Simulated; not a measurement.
Input of a run:

The input input.yaml:

```yaml
crystal:
  lattice:
    - [4.032, 0.0, 0.0]
    - [0.0, 4.032, 0.0]
    - [0.0, 0.0, 4.032]
  atoms:
    - { symbol: Tl, position: [0.5, 0.5, 0.5] }
    - { symbol: Sr, position: [0.0, 0.0, 0.0] }
hamiltonian:
  xc: r2scan
  pseudopotentials: { kind: paw }
kpoints:
  mp_grid: { grid: [7, 7, 7] }
  band_path:
    path:
      - [[0.0, 0.0, 0.0], [0.0, 0.5, 0.0], [0.5, 0.5, 0.0], [0.0, 0.0, 0.0], [0.5, 0.5, 0.5], [0.0, 0.5, 0.0]]
      - [[0.5, 0.5, 0.0], [0.5, 0.5, 0.5]]
    npoints: 14
scf:
  occupations: { method: fermi_dirac, width: 0.05 }
  n_extra_bands: 6
output:
  forces: true
  stress: true
  eigenvalues: true
  fatbands: false
```

Potentials or basis: built-in PAW.

The run is started by

```sh
$ dft run input.yaml --threads 2 --pin off --max-ram 5632MiB --backend cpu --events-out ev --progress --plain --runs-dir out
```

(1) Predict the band gap on the k mesh.

(2) Estimate the pressure.

Results:

(1) none (metal or under the smearing width).

(2) 0.5 GPa.

Caveat: spin-orbit coupling is left out, which moves the levels of the heavy elements; the PAW data sets come from PBE, with cores solved anew for the run's functional, which leaves a small shift of forces and pressure.

Time and hardware: the r2SCAN band structure behind this (2 atoms in its input) took 5.9 s on 2 threads of Intel Xeon at 2.7 GHz, with a peak memory of 0.46 GiB. The host was shared, and the program was a development build.
